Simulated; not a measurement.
**Kick along a soft mode, then relaxed in Rb2NaBiBr6**

Level of theory: DFT PBEsol, scalar-relativistic, plane waves, PAW. Cutoff 420 eV, Γ-centred 4×4×4 k-points, Gaussian smearing of 0.05 eV. Spin–orbit coupling is left out, which can shift energies with elements as heavy as these. No spin polarisation. Energies are free energies at this smearing, counted from the undisturbed cell; pressure is positive in compression.

The starting cell (relaxed at this level; it needn't be the usual structure):

```
Rb Na Bi Br
1.0
     0.00000    5.65681    5.65681
     5.65681    0.00000    5.65681
     5.65681    5.65681    0.00000
Rb Na Bi Br
2 1 1 6
Direct
  0.75000 0.75000 0.75000
  0.25000 0.25000 0.25000
  0.50000 0.50000 0.50000
  0.00000 0.00000 0.00000
  0.75059 0.24941 0.24941
  0.24941 0.24941 0.75059
  0.24941 0.75059 0.75059
  0.24941 0.75059 0.24941
  0.75059 0.24941 0.75059
  0.75059 0.75059 0.24941
```

The atoms are moved along a zone-centre mode of 37i cm⁻¹ (Å):

```
atom ux uy uz
 Rb1   0.000   0.000   0.000
 Rb2   0.000   0.000   0.000
 Na3   0.000   0.000   0.000
 Bi4   0.000   0.000   0.000
 Br5   0.000   0.106   0.106
 Br6  -0.106   0.000   0.000
 Br7   0.000  -0.106  -0.106
 Br8  -0.106   0.000   0.000
 Br9   0.106   0.000   0.000
Br10   0.106   0.000   0.000
```

Cell and atoms are then relaxed.

Task: Does the relaxation return to the undisturbed structure?

Result: No. It ends 26.4 meV/atom below it. The final space group reads C2/m (tolerance 0.01 Å) and the volume changes by -2.36 %.

Final structure:

```
Rb Na Bi Br
1.0
     0.08200    5.70667    5.70667
     5.60131    0.10906    5.67961
     5.60131    5.67961    0.10906
Rb Na Bi Br
2 1 1 6
Direct
  0.73574 0.74956 0.74956
  0.26426 0.25044 0.25044
  0.50000 0.50000 0.50000
  0.00000 0.00000 0.00000
  0.84964 0.24531 0.24531
  0.29806 0.19674 0.69427
  0.15036 0.75469 0.75469
  0.29806 0.69427 0.19674
  0.70194 0.30573 0.80326
  0.70194 0.80326 0.30573
```

The relaxation, step by step (energy from the first step; small jumps at an unchanged geometry come where the plane waves are selected anew for the new cell):

| step | ΔE (meV/atom) | largest force component (eV/Å) | pressure (GPa) |
| --- | --- | --- | --- |
| 1 | 0.0 | 0.041 | -0.04 |
| 2 | -0.7 | 0.049 | 0.00 |
| 3 | -1.7 | 0.056 | -0.02 |
| 4 | -9.4 | 0.087 | -0.17 |
| 5 | -12.1 | 0.094 | 0.00 |
| 6 | -21.8 | 0.066 | 0.13 |
| 7 | -22.1 | 0.094 | 0.15 |
| 8 | -24.6 | 0.010 | 0.00 |
| 9 | -24.7 | 0.004 | 0.00 |
| 10 | -24.6 | 0.008 | 0.00 |
| 11 | -24.7 | 0.001 | 0.00 |
| 12 | -24.6 | 0.001 | 0.00 |

Cost: 1 run of about 4.9 core-minutes, on Intel Xeon Platinum 8259CL (Skylake/Cascade Lake) (shared hosts).